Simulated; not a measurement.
ZnPt as a strained film

Computed with DFT PBE, scalar-relativistic, plane waves, PAW. (420 eV cutoff, 14×14×12 k-mesh, Gaussian smearing of 0.10 eV, no spin polarisation)

Reference structure (relaxed):

```yaml
crystal:
  lattice:
    - [2.87732, 0.00000, 0.00000]
    - [0.00000, 2.87732, 0.00000]
    - [0.00000, 0.00000, 3.52532]
  atoms:
    - { symbol: Zn, position: [0.50000, 0.50000, 0.50000] }
    - { symbol: Pt, position: [0.00000, 0.00000, 0.00000] }
```

The a-b plane is strained alike in both directions, as on a substrate, while c and the atoms relax within the symmetry that the strain leaves. Stress is positive in compression; energies are free energies at the smearing used, per atom. In a metal the modulus and the response of c depend on the k mesh and the smearing, and in simple metals such as Al they can be off by tens of per cent.

Spin–orbit coupling is left out, which can shift energies with elements as heavy as these.

| strain (%) | c (Å) | σ in plane (GPa) | ΔE (meV/atom) |
| --- | --- | --- | --- |
| -3.0 | 3.6735 | 6.60 | 16.94 |
| -2.0 | 3.6247 | 4.07 | 7.15 |
| -1.0 | 3.5751 | 1.93 | 1.74 |
| +0.0 | 3.5253 | -0.01 | 0.00 |
| +1.0 | 3.4769 | -1.75 | 1.65 |
| +2.0 | 3.4289 | -3.28 | 6.24 |
| +3.0 | 3.3814 | -4.68 | 13.40 |

**Question.** Get the biaxial modulus twice, from the stresses and from the energies of the innermost pair.

**Answer.** From stress: M = −Δσ/Δε = (1.93 − (-1.75)) / 0.020 = 184 GPa. Two in-plane directions each store σε/2, so the energy density is Mε²: M = (mean ΔE)/(V ε²) = 1.69 meV / (14.593 Å³ × 0.010²) × 0.16022 GPa Å³/meV = 186 GPa. The two agree.

**Question.** How well does Mε², with M from the stresses, predict the outermost points?

**Answer.** 15.1 meV predicted against 16.9 computed at -3.0 %; 15.1 meV predicted against 13.4 computed at +3.0 %. Compression costs more than stretching, the usual sign of bonds that stiffen as they shorten.

**Question.** How does c respond, and up to what thickness can a film with 1 % or 2 % misfit stay coherent on a thick substrate?

**Answer.** c answers with ε_c = −1.39 ε. In an isotropic solid that ratio is 2ν/(1 − ν), so ν = r/(2 + r) = 0.41. A film of thickness h stores Mε²h per area, 18.4 mJ/m² per nm at 1 %. The Matthews–Blakeslee balance for pure edge misfit dislocations, h = b/(8πf(1 + ν)) × (ln(h/b) + 1), with b taken as the in-plane vector a = 2.88 Å, solved by iteration, gives 2.6 nm at f = 1 % and 0.8 nm at 2 %. This is an isotropic estimate in which the moduli cancel; the real Burgers vector, glide system, anisotropy and slow kinetics can shift it by a factor of a few, mostly upward.

Wall time of the runs with 2 atoms in the input, where recorded: PBE single point, 6.2 s; PBE cell relaxation (6 runs), 22 to 31 s each. They ran on one thread (processor not recorded). The times give a sense of scale, and aren't a controlled comparison. The program was a development build.
